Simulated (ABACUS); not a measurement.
Crystal: I.

```
I
1.0
     0.00000    2.36560    3.90984
     2.19225    0.00000    3.90984
     2.19225    2.36560    0.00000
I
1
Direct
  0.00000 0.00000 0.00000
```

- Program: ABACUS 3.10.1
- Task: relaxation of cell and atoms
- Functional: revPBE
- Potentials or basis: PseudoDojo NC SR 0.5 PBE standard
- Cutoff: 966 eV
- Density cutoff: 3864 eV
- Basis: plane waves
- k mesh: 7 × 7 × 7
- Occupations: fermi-dirac, width 0.05 eV
- Spin: no spin polarisation

At the start: pressure 1.5 GPa; volume 40.55 Å³/atom.

**Question.** How do energy, volume and symmetry change on relaxing?

**Answer.** Over 18 steps the energy falls by 48.6 meV/atom and the volume is 51.84 Å³/atom (+27.8 %); space group Fmmm (No. 69, to 0.05 Å).

Step by step:
| step | energy change (eV) | largest force (eV/Å) | pressure (GPa) | volume (Å³) |
| --- | --- | --- | --- | --- |
| 1 | 0.0000 | 0.0000 | 1.45 | 40.55 |
| 2 | -0.0134 | 0.0000 | 0.29 | 42.83 |
| 3 | -0.0149 | 0.0000 | -0.23 | 44.12 |
| 4 | -0.0268 | 0.0000 | -0.18 | 45.38 |
| 5 | -0.0446 | 0.0000 | 0.01 | 49.08 |
| 6 | -0.0463 | 0.0000 | 0.11 | 50.42 |
| 7 | -0.0468 | 0.0000 | -0.05 | 51.02 |
| 8 | -0.0469 | 0.0000 | -0.12 | 51.35 |
| 9 | -0.0471 | 0.0000 | -0.12 | 51.48 |
| 10 | -0.0478 | 0.0000 | -0.13 | 51.87 |
| 11 | -0.0480 | 0.0000 | -0.06 | 51.72 |
| 12 | -0.0482 | 0.0000 | 0.07 | 51.49 |
| 13 | -0.0483 | 0.0000 | 0.06 | 51.53 |
| 14 | -0.0485 | 0.0000 | 0.05 | 51.64 |
| 15 | -0.0485 | 0.0000 | 0.01 | 51.73 |
| 16 | -0.0485 | 0.0000 | 0.00 | 51.77 |
| 17 | -0.0486 | 0.0000 | 0.00 | 51.79 |
| 18 | -0.0486 | 0.0000 | 0.02 | 51.84 |

Final structure:
```
CELL_PARAMETERS angstrom
0.00000 2.37017 4.87094
2.24533 0.00000 4.87094
2.24533 2.37017 0.00000
ATOMIC_POSITIONS crystal
I 0.00000 0.00000 0.00000
```

Caveat: the volume moved by over 15 %; the potentials were made for another functional, which shifts forces and pressure; an odd number of electrons without spin polarisation forces a metal; a magnetic or distorted state may lie lower.

Run time: the revPBE cell relaxation behind this took 52 s (wall time) on 4 MPI ranks of Intel Xeon 6975P-C (Granite Rapids). The host was shared with other jobs, which can slow a run.
